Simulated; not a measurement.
# CoGe (P2_13): a series of runs

The runs below take CoGe through single point, with PBEsol.

Everything below comes from runs of the program. Logs are shortened: lines on timing, memory, paths and dates and some standing lists are left out, and cuts for length are marked.

## (1) The crystal as given

It takes space group P2_13 (No. 198, cubic). The conventional cell has a = 4.579 Å, b = 4.579 Å, c = 4.579 Å, α = 90.00°, β = 90.00°, γ = 90.00°. Ge (site symmetry 3) is surrounded by 7 Co at 2.36 to 2.57 Å. Co (site symmetry 3) is surrounded by 7 Ge at 2.36 to 2.57 Å.

The cell is a database's computed one.

## (2) Single point, PBEsol, collinear spin, ferromagnetic start

Input file input.yaml:

```yaml
crystal:
  lattice:
    - [4.57947466, 0.0, 0.0]
    - [0.0, 4.57947466, 0.0]
    - [0.0, 0.0, 4.57947466]
  atoms:
    - { symbol: Ge, position: [0.16019179, 0.33980821, 0.66019179] }
    - { symbol: Ge, position: [0.33980821, 0.66019179, 0.16019179] }
    - { symbol: Ge, position: [0.66019179, 0.16019179, 0.33980821] }
    - { symbol: Ge, position: [0.83980821, 0.83980821, 0.83980821] }
    - { symbol: Co, position: [0.86316938, 0.63683062, 0.36316938], spin: 1.5 }
    - { symbol: Co, position: [0.63683062, 0.36316938, 0.86316938], spin: 1.5 }
    - { symbol: Co, position: [0.36316938, 0.86316938, 0.63683062], spin: 1.5 }
    - { symbol: Co, position: [0.13683062, 0.13683062, 0.13683062], spin: 1.5 }
hamiltonian:
  xc: pbesol
  pseudopotentials: { kind: paw }
magnetization:
  spin_polarized: true
  initial_magnetization: 6.0
  spin_locking: { lock_magnetization: hard }
kpoints:
  mp_grid: { grid: [5, 5, 5] }
scf:
  occupations: { method: fermi_dirac, width: 0.05 }
  lower_state_search: "off"
output:
  forces: true
  stress: true
  eigenvalues: true
```

Potentials or basis: built-in PAW.

Run with:

```sh
> dft run input.yaml --threads 4 --pin off --max-ram 11264MiB --backend cpu --events-out ev --progress --plain --runs-dir out
```

What it wrote:

```text
Warning: output.stress: scf.convergence.dr2_threshold = 1e-7 eV (the SCF's general default) is looser than the 8e-10 eV advised for a printed stress (1e-10 eV for each atom of the cell: 8). What an SCF threshold leaves in a stress goes as its square root, and in the free energy as the threshold itself, and one threshold admits the most on a small cell: of the crystals measured, under no hybrid functional and no lock of the moments, on runs that ended without the residual-converged pass, on stresses that held no estimate of that error, the worst erred by over 100 MPa in a component at 1e-7 eV an atom and by under 5 at 1e-10. Set scf.convergence.dr2_threshold to 8e-10 eV or tighter. The threshold is an SCF's pass mark: one that does not reach it within its budget of iterations ends unconverged, or closes short of it on a stop that the run arms, and scf.convergence.dr2_threshold's page says what that costs each kind of run
Warning: RAYON_NUM_THREADS=4 ignored (pool sized by the plan → 4); use --threads N
Engine: dft, aarch64-unknown-linux-gnu
Pseudopotentials: kind: paw
Pseudopotential: Ge, paw, valence charge 14, recommended cutoff 420 eV (normal), Ge.paw
Pseudopotential: Co, paw, valence charge 17, recommended cutoff 420 eV (normal), Co.paw
Functional definition: PBEsol
  exchange = pbesol_x
  correlation = pbesol_c
Crystal: 8 atoms, lattice volume = 96.039 Å³
Basis set: ecut = 420 eV, 1863 PW (Γ), exchange–correlation on 64×64×64 points (8 copies of the dense FFT grid, shifted against one another)
Bands: 78, of which v1, the nominal top of the filled ones, is band 62 counted from 1 (61 counted from 0)
Symmetry: 12 space group operations
Space group: P213 (ITA 198), of the structure as read, at distance tolerance 4.6e-5 Å
Magnetic group: BNS 198.9 (UNI 1511), of the structure as read, at distance tolerance 4.6e-5 Å
k-points: 11 of 125 (time reversal used)
Non-local potential: Ge, projectors of the file, l = 0: 2, l = 1: 2, l = 2: 3, l = 3: 1
[... 48 lines left out ...]
  E_ewald      = -17434.625417
  E_core_change = 4.425422  (= ΣΔE_core)
  E_smearing   = -0.065875  (= −TS)
  E_closure    = -0.000000  (closes the sum)
  Σ components = -37386.093184   (vs F -37386.093184, Δ=0.00e0)
--- Forces (eV/Å), atoms counted from 1 ---
  atom   1  Ge    -0.17930372     0.17930372    -0.17930372
  atom   2  Ge     0.17930372    -0.17930372    -0.17930372
  atom   3  Ge    -0.17930372    -0.17930372     0.17930372
  atom   4  Ge     0.17930372     0.17930372     0.17930372
  atom   5  Co    -0.13642447     0.13642447    -0.13642447
  atom   6  Co     0.13642447    -0.13642447    -0.13642447
  atom   7  Co    -0.13642447    -0.13642447     0.13642447
  atom   8  Co     0.13642447     0.13642447     0.13642447
  max |Σ_I F_I| component: 2.78e-16 eV/Å
--- Stress (GPa, compression-positive) ---
       11.679263       0.000000      -0.000000
        0.000000      11.679263       0.000000
       -0.000000       0.000000      11.679263
  P = ⅓ Tr σ = 11.6793 GPa (116.793 kbar)
--- Band table (eV; the first three rows and the last of 22) ---
  k-point 0 ↑: bands = ["-77.8560", "-77.8486", "-77.8486", "-77.8486", "-41.3966", "-41.3966", "-41.3966", "-41.3693", "-41.2637", "-41.2637", "-41.2637", "-41.2382", "-41.2382", "-41.2284", "-41.2284", "-41.2284", "-6.8410", "-6.8410", "-6.8410", "-6.8017", "-6.8017", "-6.8017", "-6.7800", "-6.7800", "-6.7800", "-6.7605", "-6.7542", "-6.7542", "-6.7259", "-6.7259", "-6.7259", "-6.6967", "-6.6967", "-6.6932", "-6.6932", "-6.6932", "3.7366", "8.9455", "8.9455", "8.9455", "12.2074", "12.2074", "12.2074", "13.7687", "13.7687", "13.7687", "14.0160", "14.1732", "14.1732", "14.3107", "14.3107", "14.3107", "15.0110", "15.0110", "15.0110", "16.0654", "16.0654", "16.0654", "16.0738", "16.0738", "16.6084", "16.6084", "16.6084", "19.1457", "19.1457", "19.1457", "20.0277", "20.0277", "20.8055", "20.8055", "20.8055", "22.2232", "23.6570", "23.6570", "23.6570", "26.4867", "26.5897", "26.5897"]
  k-point 1 ↑: bands = ["-77.8554", "-77.8501", "-77.8484", "-77.8478", "-41.3999", "-41.3974", "-41.3908", "-41.3712", "-41.2696", "-41.2661", "-41.2551", "-41.2377", "-41.2358", "-41.2306", "-41.2305", "-41.2275", "-6.8439", "-6.8385", "-6.8380", "-6.8039", "-6.8038", "-6.7955", "-6.7898", "-6.7745", "-6.7680", "-6.7668", "-6.7567", "-6.7470", "-6.7354", "-6.7302", "-6.7239", "-6.7074", "-6.7056", "-6.7008", "-6.6809", "-6.6783", "4.0187", "7.6547", "9.1236", "9.7389", "11.6242", "12.3758", "12.9051", "13.1113", "13.2528", "13.9185", "14.2349", "14.2918", "14.3143", "14.3681", "14.4644", "14.4711", "14.8689", "15.0074", "15.2369", "15.7953", "15.8910", "16.0082", "16.0930", "16.1243", "16.5032", "16.5055", "17.4800", "18.2555", "18.5395", "18.9486", "19.1370", "20.4796", "21.1637", "21.1749", "21.6162", "22.8151", "23.1763", "24.7580", "24.7759", "25.1455", "25.1971", "25.8046"]
  k-point 2 ↑: bands = ["-77.8540", "-77.8521", "-77.8480", "-77.8477", "-41.4004", "-41.3991", "-41.3836", "-41.3764", "-41.2717", "-41.2700", "-41.2457", "-41.2380", "-41.2344", "-41.2330", "-41.2315", "-41.2284", "-6.8407", "-6.8358", "-6.8311", "-6.8188", "-6.8044", "-6.7930", "-6.7854", "-6.7835", "-6.7607", "-6.7607", "-6.7544", "-6.7416", "-6.7390", "-6.7321", "-6.7237", "-6.7186", "-6.7145", "-6.7132", "-6.6701", "-6.6690", "4.8442", "6.1310", "9.5913", "10.0101", "11.6793", "12.3119", "12.5805", "12.7482", "13.7335", "13.7597", "14.2256", "14.3329", "14.3569", "14.4048", "14.4870", "14.6145", "14.8699", "15.1233", "15.2372", "15.4231", "15.8429", "15.9043", "15.9948", "16.1351", "16.3170", "16.4680", "17.8248", "17.9633", "17.9984", "18.1053", "20.2068", "21.1312", "21.6658", "21.6700", "22.1816", "22.4781", "22.7713", "23.6856", "23.9431", "25.6250", "25.9247", "27.2181"]
  k-point 10 ↓: bands = ["-76.2242", "-76.2238", "-76.2221", "-76.2218", "-39.7799", "-39.7785", "-39.7730", "-39.7711", "-39.6928", "-39.6908", "-39.6832", "-39.6807", "-39.6540", "-39.6532", "-39.6500", "-39.6495", "-6.8012", "-6.7988", "-6.7968", "-6.7954", "-6.7844", "-6.7807", "-6.7726", "-6.7674", "-6.7312", "-6.7310", "-6.7246", "-6.7226", "-6.7095", "-6.7028", "-6.6980", "-6.6888", "-6.6864", "-6.6757", "-6.6744", "-6.6640", "6.9245", "7.4751", "8.1180", "8.5468", "10.5966", "11.0019", "11.8303", "12.2369", "15.0057", "15.0916", "15.2109", "15.3214", "15.4343", "15.5485", "15.5815", "15.7029", "16.5790", "16.7321", "16.7524", "16.8194", "16.8772", "16.9691", "16.9852", "17.0760", "17.8460", "17.8967", "18.1875", "18.2670", "20.8750", "21.3646", "22.1790", "22.9914", "23.0998", "23.2412", "23.6655", "24.0238", "24.5842", "25.3676", "26.0846", "26.1181", "27.2368", "27.8567"]
```

Wall time 5.2 s (4 threads of Arm Neoverse V2, shared host); peak memory 0.49 GiB.

Results:

```yaml
Free_energy: -37386.0932 eV
Pressure: 11.7 GPa
Largest_force: 0.311 eV/Å
Net_moment: 6.00 μB per cell
Absolute_moment: 6.13 μB per cell
Site_moments: Ge +0.06; Co +1.38 μB
```

Forces on the atoms (eV/Å):
```
Ge  -0.179  0.179 -0.179
Ge   0.179 -0.179 -0.179
Ge  -0.179 -0.179  0.179
Ge   0.179  0.179  0.179
Co  -0.136  0.136 -0.136
Co   0.136 -0.136 -0.136
Co  -0.136 -0.136  0.136
Co   0.136  0.136  0.136
```

Caveat: the total moment is fixed, so each spin has its own Fermi level; the PAW data sets come from PBE, with cores solved anew for the run's functional, which leaves a small shift of forces and pressure; the thresholds are loose for stress.

## (3) Single point, PBEsol, collinear spin, ferromagnetic start

Input file input.yaml:

```yaml
crystal:
  lattice:
    - [4.57947466, 0.0, 0.0]
    - [0.0, 4.57947466, 0.0]
    - [0.0, 0.0, 4.57947466]
  atoms:
    - { symbol: Ge, position: [0.16019179, 0.33980821, 0.66019179] }
    - { symbol: Ge, position: [0.33980821, 0.66019179, 0.16019179] }
    - { symbol: Ge, position: [0.66019179, 0.16019179, 0.33980821] }
    - { symbol: Ge, position: [0.83980821, 0.83980821, 0.83980821] }
    - { symbol: Co, position: [0.86316938, 0.63683062, 0.36316938], spin: 2.0 }
    - { symbol: Co, position: [0.63683062, 0.36316938, 0.86316938], spin: 2.0 }
    - { symbol: Co, position: [0.36316938, 0.86316938, 0.63683062], spin: 2.0 }
    - { symbol: Co, position: [0.13683062, 0.13683062, 0.13683062], spin: 2.0 }
hamiltonian:
  xc: pbesol
  pseudopotentials: { kind: paw }
magnetization:
  spin_polarized: true
  initial_magnetization: 8.0
  spin_locking: { lock_magnetization: hard }
kpoints:
  mp_grid: { grid: [5, 5, 5] }
scf:
  occupations: { method: fermi_dirac, width: 0.05 }
  lower_state_search: "off"
output:
  forces: true
  stress: true
  eigenvalues: true
```

Potentials or basis: built-in PAW.

Run with:

```sh
> dft run input.yaml --threads 4 --pin off --max-ram 11264MiB --backend cpu --events-out ev --progress --plain --runs-dir out
```

It took 4.9 s on 4 threads of Arm Neoverse V2, shared host; peak memory 0.49 GiB.

The run converged. Its results:

* Free energy: -37384.1850 eV
* Pressure: 19.3 GPa
* Largest force: 0.555 eV/Å
* Net moment: 8.00 μB per cell
* Absolute moment: 8.06 μB per cell
* Site moments: Ge +0.13; Co +1.74 μB

Forces in eV/Å, atoms in the order of the input:
```
Ge  -0.320  0.320 -0.320
Ge   0.320 -0.320 -0.320
Ge  -0.320 -0.320  0.320
Ge   0.320  0.320  0.320
Co  -0.240  0.240 -0.240
Co   0.240 -0.240 -0.240
Co  -0.240 -0.240  0.240
Co   0.240  0.240  0.240
```

Caveat: the total moment is fixed, so each spin has its own Fermi level; the PAW data sets come from PBE, with cores solved anew for the run's functional, which leaves a small shift of forces and pressure; the thresholds are loose for stress.
